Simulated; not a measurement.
**V3Pt: further runs on the relaxed cell**

One table from this session's results is given with a row withheld; the runs are named, their logs left out.

Program: an electronic-structure code. Level of theory: DFT r2SCAN, scalar-relativistic, plane waves, PAW. These are calculated values, not measurements.

### The system as given

The structure is cubic, space group Pm-3m (No. 221). Conventional cell: a = 3.822 Å, b = 3.822 Å, c = 3.822 Å, α = 90.00°, β = 90.00°, γ = 90.00°. V (site symmetry 4/mmm) has 4 Pt at 2.70 Å and 8 V at 2.70 Å in its first shell of neighbours. Pt (site symmetry m-3m) is surrounded by 12 V at 2.70 Å.

Structure file:

```cif
data_structure
_symmetry_space_group_name_H-M 'P 1'
_symmetry_Int_Tables_number 1
_cell_length_a 3.8219
_cell_length_b 3.8219
_cell_length_c 3.8219
_cell_angle_alpha 90.000
_cell_angle_beta 90.000
_cell_angle_gamma 90.000
_cell_volume 55.83
loop_
_atom_site_label
_atom_site_type_symbol
_atom_site_fract_x
_atom_site_fract_y
_atom_site_fract_z
_atom_site_occupancy
V1 V 0.00000 0.50000 0.50000 1
V2 V 0.50000 0.00000 0.50000 1
V3 V 0.50000 0.50000 0.00000 1
Pt1 Pt 0.00000 0.00000 0.00000 1
```

This cell was relaxed beforehand with the same method: volume 13.96 Å³/atom, gap on the mesh none (metal), site moments up to 0.7 μB.

Set-up of the first run:

input.yaml reads:

```yaml
crystal:
  lattice:
    - [3.918, 0.0, 0.0]
    - [0.0, 3.918, 0.0]
    - [0.0, 0.0, 3.918]
  atoms:
    - { symbol: V, position: [0.0, 0.5, 0.5], spin: 0.73 }
    - { symbol: V, position: [0.5, 0.0, 0.5], spin: 0.73 }
    - { symbol: V, position: [0.5, 0.5, 0.0], spin: 0.73 }
    - { symbol: Pt, position: [0.0, 0.0, 0.0] }
basis:
  ecutwfc: 500
kpoints:
  mp_grid: { grid: [12, 12, 12] }
hamiltonian:
  xc: r2scan
scf:
  occupations: { method: gaussian, width: 0.1 }
output:
  forces: true
  stress: true
  eigenvalues: true
  populations: true
magnetization:
  spin_polarized: true
```

Command:

```sh
$ dft run input.yaml --threads 1 --pin off --max-ram 2560MiB --backend cpu --events-out ev --progress --plain --runs-dir out
```

Among the steps run: Back to the database's cell; Point at V/V0 = 0.97; Volume × 1.03; Volume × 0.94; Point at V/V0 = 1.06; Point at V/V0 = 0.91; The cell scaled to 1.10 of its volume; Volume × 0.88.

One of the session's tables, all rows but one given; the rest of the session is left out.

It belongs to the step «Fit of the equation of state». 

```
volume (Å³/atom)  energy above the lowest point (meV/atom)  pressure (GPa)  largest moment (μB)
          12.282                                     155.9           34.15                 0.05
          12.700                                         ?               ?                    ?
          13.119                                      33.0           13.70                 0.34
          13.538                                       8.1            5.90                 0.46
          13.956                                       0.0            0.00                 0.66
          14.375                                       7.7           -5.47                 0.76
          14.794                                      27.1           -9.20                 0.96
          15.352                                      67.3          -14.11                 1.09
```

Estimate the missing values for volume (Å³/atom) = 12.700.

Worked estimate for «energy above the lowest point (meV/atom)». A straight line through the neighbours (12.282, 155.9) and (13.119, 33.0) gives 155.9 + (33.0 − 155.9) × (12.700 − 12.282) / (13.119 − 12.282) = 94.5; a parabola fitted to 3 rows on both sides gives 82.3.

**Answer.** energy above the lowest point (meV/atom): 81.1; pressure (GPa): 23.18; largest moment (μB): 0.26. In «energy above the lowest point (meV/atom)» the line misses by +13.4 and the parabola by +1.2.

To keep in mind: Other magnetic orders or occupations could lie lower; they were not searched in full. Warnings in the runs' records: stability check not made, seeded moment not kept.

Wall-clock times with 4 atoms in the input, where recorded: r2SCAN single point (8 runs), 1.9 to 5.7 min each; r2SCAN cell relaxation, 5.4 min. They ran on one thread of Arm Neoverse V1. The times give a sense of scale, and aren't a controlled comparison. The hosts were shared with other jobs. The program was a development build.
